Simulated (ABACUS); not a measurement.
Wanted: the native input for an ABACUS 3.10.1 run.

| Property | Result |
| --- | --- |
| Task | single point |
| Functional | PBE |
| Potentials or basis | PseudoDojo NC SR 0.4.1 PBE standard |
| Cutoff | 1143 eV |
| Density cutoff | 4572 eV |
| Basis | plane waves |
| k mesh | 8 × 8 × 8 |
| Occupations | fermi-dirac, width 0.05 eV |
| Spin | no spin polarisation |
| Radial cutoff of the potentials (pseudo_rcut) | 10 bohr |
| SCF threshold on the density | 1e-08 |
| Max SCF steps | 100 |
| Eigensolver | dav |
| Mixing | broyden |
| Mixing share | 0.7 |
| Symmetry key | 1 |
| Bands | 17 |

Ba2HN:

```
Ba N H
1.0
     2.01300    1.16221    6.83100
    -2.01300    1.16221    6.83100
     0.00000   -2.32441    6.83100
Ba N H
2 1 1
Direct
  0.75996 0.75996 0.75996
  0.24004 0.24004 0.24004
  0.50000 0.50000 0.50000
  0.00000 0.00000 0.00000
```

One way to write it, as run:

INPUT

```
INPUT_PARAMETERS
suffix              Ba2HN
calculation         scf
basis_type          pw
pseudo_dir          ./
symmetry            1
dft_functional      pbe
ecutwfc             84
pseudo_rcut         10
nspin               1
nbands              17
ks_solver           dav
smearing_method     fd
smearing_sigma      0.00367493
scf_thr             1e-08
scf_nmax            100
mixing_type         broyden
mixing_beta         0.7
cal_force           1
cal_stress          1
out_chg             1
out_pot             2
out_elf             1
```

STRU

```
ATOMIC_SPECIES
Ba 137.3270 Ba.upf
N 14.0070 N.upf
H 1.0080 H.upf

LATTICE_CONSTANT
1.8897261246

LATTICE_VECTORS
2.0130000000 1.1622060919 6.8310000000
-2.0130000000 1.1622060919 6.8310000000
0.0000000000 -2.3244121838 6.8310000000

ATOMIC_POSITIONS
Direct

Ba
0.0
2
0.7599600000 0.7599600000 0.7599600000 1 1 1
0.2400400000 0.2400400000 0.2400400000 1 1 1

N
0.0
1
0.5000000000 0.5000000000 0.5000000000 1 1 1

H
0.0
1
0.0000000000 0.0000000000 0.0000000000 1 1 1
```

KPT

```
K_POINTS
0
Gamma
8 8 8 0 0 0
```

Potentials or basis: PseudoDojo NC SR 0.4.1 PBE standard, plane waves.

Command:

```bash
$ OMP_NUM_THREADS=1 mpirun -np 4 abacus > log
```

It gave:

| Property | Result |
| --- | --- |
| Pressure | 0.7 GPa |
| Largest force | 0.014 eV/Å |
| Band gap on the k mesh | 1.05 eV, indirect (least direct gap 1.37 eV) |

Caveat: this release of the barium file is off; spin-orbit coupling is left out, which moves the levels of the heavy elements.

Wall time 3.8 min on 4 MPI ranks on Intel(R) Xeon(R) Platinum 8259CL CPU @ 2.50GHz (Skylake/Cascade Lake), with other jobs on the host, peak memory 0.52 GiB a rank.
